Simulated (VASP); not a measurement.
# HfS (P-6m2) in VASP: further runs

Runs on HfS. Level: PBEsol. Tasks: single point, relaxation of cell and atoms.

Program: VASP 6.6.1. These are calculated values, not measurements. Logs are shortened: lines on timing, memory, paths and dates and some standing lists are left out, and cuts for length are marked.

## Step 1: The crystal as given

The structure is hexagonal, space group P-6m2 (No. 187). Conventional cell: a = 3.362 Å, b = 3.362 Å, c = 3.404 Å, α = 90.00°, β = 90.00°, γ = 120.00°. Around Hf (site symmetry -6m2) lie 6 S at 2.58 Å. S (site symmetry -6m2) has 6 Hf at 2.58 Å as nearest neighbours.

The cell comes from a database or a generator and needn't be the stable form of this composition.

## Step 2: Single point, PBEsol

Contents of INCAR:

```
ALGO = Fast ; EDIFF = 1E-7
ENCUT = 520 ; GGA = PS
ISIF = 2 ; ISMEAR = -1
LASPH = T ; LCHARG = F
LREAL = F ; LWAVE = F
NBANDS = 15 ; NELM = 100
PREC = Accurate ; SIGMA = 0.15
```

Contents of KPOINTS:

```
k-points
0
Gamma
  8 8 7
```

Contents of POSCAR:

```
HfS
1.0
    3.3615374637      0.0000000000      0.0000000000
   -1.6807687319      2.9111768394      0.0000000000
    0.0000000000      0.0000000000      3.4044190629
Hf S
1 1
Direct
    0.0000000000      0.0000000000      0.0000000000
    0.6666666667      0.3333333333      0.5000000000
```

Potentials or basis: VASP PAW PBE potentials, release 64 (Hf_pv, S).

The run is started by

```console
cat potpaw_PBE.64/Hf_pv/POTCAR potpaw_PBE.64/S/POTCAR > POTCAR
mpirun -np 1 vasp_std > vasp.out
```

OUTCAR:

```text
EDIFF = 1E-7
   ENCUT = 520
   GGA = PS
   ISIF = 2
   ISMEAR = -1
   LASPH = T
   LREAL = F
   NELM = 100
   PREC = Accurate

 ion  position               nearest neighbor table
   1  0.000  0.000  0.000-   2 2.58   2 2.58   2 2.58   2 2.58   2 2.58   2 2.58
   2  0.667  0.333  0.500-   1 2.58   1 2.58   1 2.58   1 2.58   1 2.58   1 2.58

  LATTYP: Found a hexagonal cell.
 ALAT       =     3.3615374637
 C/A-ratio  =     1.0127565436

  Lattice vectors:

 A1 = (   3.3615374637,   0.0000000000,   0.0000000000)
 A2 = (  -1.6807687319,   2.9111768394,   0.0000000000)
 A3 = (   0.0000000000,   0.0000000000,   3.4044190629)

Analysis of symmetry for initial positions (statically):
=====================================================================
 Subroutine PRICEL returns:
 Original cell was already a primitive cell.

 Routine SETGRP: Setting up the symmetry group for a
 hexagonal supercell.

 Subroutine GETGRP returns: Found 12 space group operations
 (whereof 12 operations were pure point group operations)
 out of a pool of 24 trial point group operations.

The static configuration has the point symmetry D_3h.

Analysis of symmetry for dynamics (positions and initial velocities):
=====================================================================
 Subroutine PRICEL returns:
 Original cell was already a primitive cell.

 Routine SETGRP: Setting up the symmetry group for a
 hexagonal supercell.

 Subroutine GETGRP returns: Found 12 space group operations
 (whereof 12 operations were pure point group operations)
 out of a pool of 24 trial point group operations.

The dynamic configuration has the point symmetry D_3h.

 Subroutine INISYM returns: Found 12 space group operations
 (whereof 12 operations are pure point group operations),
 and found     1 'primitive' translations

----------------------------------------------------------------------------------------

                                     Primitive cell

  volume of cell :      33.3157

  direct lattice vectors                    reciprocal lattice vectors
     3.361537464  0.000000000  0.000000000     0.297482926  0.171751847  0.000000000
    -1.680768732  2.911176839  0.000000000     0.000000000  0.343503695  0.000000000
     0.000000000  0.000000000  3.404419063     0.000000000  0.000000000  0.293735871

  length of vectors
     3.361537464  3.361537464  3.404419063     0.343503695  0.343503695  0.293735871

  position of ions in fractional coordinates (direct lattice)
     0.000000000  0.000000000  0.000000000
     0.666666667  0.333333333  0.500000000

  ion indices of the primitive-cell ions
   primitive index   ion index
                 1           1
                 2           2

----------------------------------------------------------------------------------------

 KPOINTS: k-points

Automatic generation of k-mesh.
 Grid dimensions read from file:
 generate k-points for:    8    8    7

 Generating k-lattice:

  Cartesian coordinates                     Fractional coordinates (reciprocal lattice)
     0.037185366  0.021468981  0.000000000     0.125000000  0.000000000  0.000000000
     0.000000000  0.042937962  0.000000000     0.000000000  0.125000000  0.000000000
     0.000000000  0.000000000  0.041962267     0.000000000  0.000000000  0.142857143

  Length of vectors
     0.042937962  0.042937962  0.041962267

  Shift w.r.t. Gamma in fractional coordinates (k-lattice)
     0.000000000  0.000000000  0.000000000

 Subroutine IBZKPT returns following result:
 ===========================================

 Found     40 irreducible k-points:

 Following reciprocal coordinates:
            Coordinates               Weight
  0.000000  0.000000  0.000000      1.000000
  0.125000  0.000000  0.000000      6.000000
  0.250000  0.000000  0.000000      6.000000
  0.375000  0.000000  0.000000      6.000000
  0.500000  0.000000  0.000000      3.000000
  0.125000  0.125000  0.000000      6.000000
[... 16 lines left out ...]
  0.250000  0.000000  0.285714     12.000000
  0.375000  0.000000  0.285714     12.000000
 [... further k-points ...]
   k-points           NKPTS =     40   k-points in BZ     NKDIM =     40   number of bands    NBANDS=     15
   number of dos      NEDOS =    301   number of ions     NIONS =      2
   total plane-waves  NPLWV =  21952
   dimension x,y,z NGX =    28 NGY =   28 NGZ =   28
   dimension x,y,z NGXF=    56 NGYF=   56 NGZF=   56
   ions per type =               1   1
   NGX,Y,Z   is equivalent  to a cutoff of  13.85, 13.85, 13.67 a.u.
   NGXF,Y,Z  is equivalent  to a cutoff of  27.69, 27.69, 27.35 a.u.
 SYSTEM =  unknown system
   PREC   = accura    normal or accurate (medium, high low for compatibility)
   ISTART =      0    job   : 0-new  1-cont  2-samecut
   ICHARG =      2    charge: 1-file 2-atom 10-const
   ISPIN  =      1    spin polarized calculation?
   LNONCOLLINEAR =      F non collinear calculations
   LSORBIT =      F    spin-orbit coupling
   LASPH  =      T    aspherical Exc in radial PAW
   ENCUT  =  520.0 eV  38.22 Ry    6.18 a.u.   6.25  6.25  6.33*2*pi/ulx,y,z
   NELM   =    100;   NELMIN=  2; NELMDL= -5     # of ELM steps
   EDIFF  = 0.1E-06   stopping-criterion for ELM
   LREAL  =      F    real-space projection
   EDIFFG = 0.1E-05   stopping-criterion for IOM
   NSW    =      0    number of steps for IOM
   IBRION =     -1    ionic relax: 0-MD 1-quasi-New 2-CG
   NFREE  =      0    steps in history (QN), initial steepest desc. (CG)
   ISIF   =      2    stress and relaxation
   ISYM   =      2    0-nonsym 1-usesym 2-fastsym
   POTIM  = 0.5000    time-step for ionic-motion
   TEBEG  =    0.0;   TEEND  =   0.0 temperature during run
   PSTRESS=    0.0 pullay stress
   NELECT =      16.0000    total number of electrons
   NUPDOWN=      -1.0000    fix difference up-down
   EMIN   =  10.00;   EMAX   =-10.00  energy-range for DOS
   EFERMI =   0.00;   METHOD = LEGACY
   ISMEAR =    -1;   SIGMA  =   0.15  broadening in eV -4-tet -1-fermi 0-gaus
   EFERMI_NEDOS =   21; number of points for ismear=-14 and -15
   IALGO  =     68    algorithm
   IMIX   =      4    mixing-type and parameters
     AMIX     =   0.40;   BMIX     =  1.00
     AMIX_MAG =   1.60;   BMIX_MAG =  1.00
  volume/ion in A,a.u.               =      16.66       112.41
  Fermi-wavevector in a.u.,A,eV,Ry     =   1.282030  2.422686 22.362560  1.643602
  Thomas-Fermi vector in A             =   2.414366
   LORBIT       =      0    0 simple, 1 ext, 2 COOP (PROOUT), +10 PAW based schemes
   GGA     = PS    functional components
   LHFCALC =     F    Hartree Fock is set to
   AEXX    =    0.0000 exact exchange contribution
   IVDW    =     0    specifies the selected vdW correction
   LEPSILON=     F    determine dielectric tensor
   LRPA    =     F    only Hartree local field effects (RPA)
 non-spin polarized calculation
 RMM-DIIS sequential band-by-band and
  energy-cutoff  :      520.00
  volume of cell :       33.32
 maximum number of plane-waves:       919
 NGX is ok and might be reduce to    28
   NGX = 13   NGY = 13   NGZ = 13

 number of electron      16.0000000 magnetization

 Free energy of the ion-electron system (eV)
  ---------------------------------------------------
  ext. energy  EPLUGINS =         0.00000000
  ---------------------------------------------------
  free energy    TOTEN  =       -18.21311727 eV

  energy without entropy =      -18.19137451  energy(sigma->0) =      -18.20224589

 E-fermi :   8.0945     XC(G=0): -11.8749

 val. band max:        8.0847299719   @ k =   0.0000   0.0000   0.4286
 cond. band min:       8.2359568561   @ k =   0.3750   0.2500   0.0000
 fundamental gap:      0.1512268842
 Fermi energy:         8.0945137411

 k-point     1 :       0.0000    0.0000    0.0000
  band No.  band energies     occupation
      1     -23.1385      2.00000
      2     -22.8629      2.00000
      3     -22.8629      2.00000
      4      -8.3048      2.00000
      5       4.0713      2.00000
      6       4.0713      2.00000
      7       4.3211      2.00000
      8       4.9025      2.00000
      9       9.7963      0.00002
     10      10.7411      0.00000
     11      10.7411      0.00000
     12      11.1639      0.00000
     13      11.1639      0.00000
     14      15.8254      0.00000
     15      16.4328      0.00000

 k-point     2 :       0.1250    0.0000    0.0000
  band No.  band energies     occupation
      1     -23.1296      2.00000
      2     -22.9275      2.00000
      3     -22.8770      2.00000
      4      -8.0810      2.00000
      5       3.1744      2.00000
      6       4.0775      2.00000
      7       4.1404      2.00000
      8       5.2542      2.00000
      9      10.1642      0.00000
     10      10.5540      0.00000
     11      11.0057      0.00000
     12      11.0656      0.00000
     13      11.1696      0.00000
     14      15.5405      0.00000
     15      17.0884      0.00000

 k-point     3 :       0.2500    0.0000    0.0000
  band No.  band energies     occupation
      1     -23.1079      2.00000
      2     -23.0795      2.00000
      3     -22.9107      2.00000
      4      -7.4951      2.00000
      5       1.6464      2.00000
      6       3.5749      2.00000
      7       4.2745      2.00000
      8       5.8006      2.00000
      9       9.3238      0.00055
     10      10.1504      0.00000
     11      11.4233      0.00000
     12      11.6022      0.00000
     13      12.4831      0.00000
     14      16.1156      0.00000
     15      18.4404      0.00000
[... 343 lines left out ...]
 k-point    23 :       0.2500    0.0000    0.2857
  band No.  band energies     occupation
      1     -23.2872      2.00000
      2     -23.0512      2.00000
      3     -22.8934      2.00000
      4      -6.9308      2.00000
      5       1.0755      2.00000
      6       2.4898      2.00000
      7       3.8441      2.00000
      8       6.8267      1.99957
      9       9.3033      0.00063
     10       9.6601      0.00006
     11      11.6138      0.00000
     12      12.9227      0.00000
     13      13.9121      0.00000
     14      15.7736      0.00000
     15      17.9490      0.00000

 k-point    24 :       0.3750    0.0000    0.2857
  band No.  band energies     occupation
      1     -23.2543      2.00000
      2     -23.1901      2.00000
      3     -22.9258      2.00000
      4      -6.5822      2.00000
      5       0.7099      2.00000
      6       2.1472      2.00000
      7       3.5004      2.00000
      8       6.7276      1.99978
      9       9.6100      0.00008
     10      10.5457      0.00000
     11      12.0532      0.00000
     12      13.2777      0.00000
     13      14.2749      0.00000
     14      16.3187      0.00000
     15      18.3306      0.00000

 [... further k-points ...]

------------------------ aborting loop because EDIFF is reached ----------------------------------------

  FORCE on cell =-STRESS in cart. coord.  units (eV):
  Direction    XX          YY          ZZ          XY          YZ          ZX
  --------------------------------------------------------------------------------------
  -------------------------------------------------------------------------------------
  Total       -0.1152061     -0.1152061     -0.1163390      0.0000000      0.0000000      0.0000000
  in kB       -5.5403392     -5.5403392     -5.5948242      0.0000000      0.0000000      0.0000000
  external PRESSURE =      -5.5585009 kB  Pullay stress =       0.0000000 kB

 VOLUME and BASIS-vectors are now :
 -----------------------------------------------------------------------------
  energy-cutoff  :      520.00
  volume of cell :       33.32
      direct lattice vectors                 reciprocal lattice vectors
     3.361537464  0.000000000  0.000000000     0.297482926  0.171751847  0.000000000
    -1.680768732  2.911176839  0.000000000     0.000000000  0.343503695  0.000000000
     0.000000000  0.000000000  3.404419063     0.000000000  0.000000000  0.293735871

 POSITION                                       TOTAL-FORCE (eV/Angst)
 -----------------------------------------------------------------------------------
      0.00000      0.00000      0.00000        -0.000000     -0.000000      0.000000
      1.68077      0.97039      1.70221         0.000000      0.000000      0.000000
 -----------------------------------------------------------------------------------
    total drift:                               -0.000000      0.000000      0.000000

  FREE ENERGIE OF THE ION-ELECTRON SYSTEM (eV)
  ---------------------------------------------------
  free  energy   TOTEN  =       -18.2131172665 eV

  energy  without entropy=      -18.1913745052  energy(sigma->0) =      -18.20224589
```

Wall time 15 s (1 thread of AMD EPYC 9R45 (Zen 5), shared host); peak memory 0.13 GiB.

Results:

| Item | Value |
| --- | --- |
| Free energy | -18.2131 eV |
| Pressure | -0.6 GPa |
| Band gap on the k mesh | none (metal or under the smearing width) |

Caveat: the PAW data sets were made with another functional, which shifts forces and pressure a little.

## Step 3: Relaxation of cell and atoms, PBEsol

This run uses another cell than the first one, of 17.02 Å³/atom, 1.022 times its volume.

Contents of INCAR:

```
ALGO     = Fast           # electronic algorithm
EDIFF    = 1E-7           # SCF threshold, eV
EDIFFG   = -0.001         # ionic threshold
ENCUT    = 600            # plane-wave cutoff, eV
GGA      = PS             # functional
IBRION   = 2              # ionic algorithm
ISIF     = 3              # what is computed and relaxed
ISMEAR   = -1             # smearing method
LASPH    = T              # aspherical terms in the spheres
LCHARG   = F              # write CHGCAR
LREAL    = F              # projectors in reciprocal space
LWAVE    = F              # write WAVECAR
NELM     = 60             # most SCF steps
NSW      = 80             # ionic steps
PREC     = Accurate       # precision mode
SIGMA    = 0.15           # smearing width, eV
```

KPOINTS is that of step 2.

Contents of POSCAR:

```
HfS
1.0
    3.3851960000      0.0000000000      0.0000000000
   -1.6925980000      2.9316657300      0.0000000000
    0.0000000000      0.0000000000      3.4292359600
Hf S
1 1
Direct
    0.0000000000      0.0000000000      0.0000000000
    0.6666666667      0.3333333333      0.5000000000
```

Potentials or basis: VASP PAW PBE potentials, release 64 (Hf_pv, S).

The run is started by

```console
cat potpaw_PBE.64/Hf_pv/POTCAR potpaw_PBE.64/S/POTCAR > POTCAR
mpirun -np 1 vasp_std > vasp.out
```

Run time: 79 s. Hardware: 1 thread of AMD EPYC 9R45 (Zen 5), shared host; peak memory 0.15 GiB.

It converged, with:

| Property | Result |
| --- | --- |
| Free energy | -18.2139 eV |
| Relaxed volume | 16.60 Å³/atom |
| Relaxed cell | a = 3.357 Å, b = 3.357 Å, c = 3.402 Å, α = 90.00°, β = 90.00°, γ = 120.00° |
| Space group after relaxing (to 0.05 Å) | P-6m2 (No. 187) |
| Energy gained by relaxing | 5.2 meV/atom |
| Ionic steps | 16 |
| Pressure after relaxing | 0.0 GPa |
| Band gap on the k mesh | none (metal or under the smearing width) |

The path:
```tsv
step	energy change (eV)	largest force (eV/Å)	pressure (GPa)	volume (Å³)
1	0.0000	0.0000	-3.92	34.03
2	0.0139	0.0000	6.70	32.02
3	-0.0103	0.0000	-0.08	33.22
4	-0.0103	0.0000	0.04	33.20
5	-0.0103	0.0000	-0.06	33.22
6	-0.0103	0.0000	-0.06	33.22
7	-0.0103	0.0000	0.02	33.20
8	-0.0103	0.0000	0.00	33.21
9	-0.0103	0.0000	0.00	33.21
10	-0.0103	0.0000	-0.04	33.22
11	-0.0103	0.0000	-0.02	33.21
12	-0.0103	0.0000	-0.02	33.21
13	-0.0103	0.0000	-0.01	33.21
14	-0.0103	0.0000	0.01	33.21
15	-0.0103	0.0000	0.01	33.21
16	-0.0103	0.0000	0.00	33.21
```

Final structure:
```yaml
crystal:
  lattice:
    - [3.35745, 0.00000, 0.00000]
    - [-1.67873, 2.90764, 0.00000]
    - [0.00000, 0.00000, 3.40185]
  atoms:
    - { symbol: Hf, position: [0.00000, 0.00000, 0.00000] }
    - { symbol: S, position: [0.66667, 0.33333, 0.50000] }
```

Levels at points of the mesh, in eV from the Fermi level:
```csv
k point,band 5,band 6,band 7,band 8,band 9,band 10,band 11,band 12
"(0.00, 0.00, 0.00)",-4.02,-4.02,-3.77,-3.20,1.73,2.66,2.66,3.08
"(0.50, 0.00, 0.00)",-8.26,-5.11,-3.71,-2.63,1.57,3.63,3.67,4.37
```

Caveat: the PAW data sets were made with another functional, which shifts forces and pressure a little.
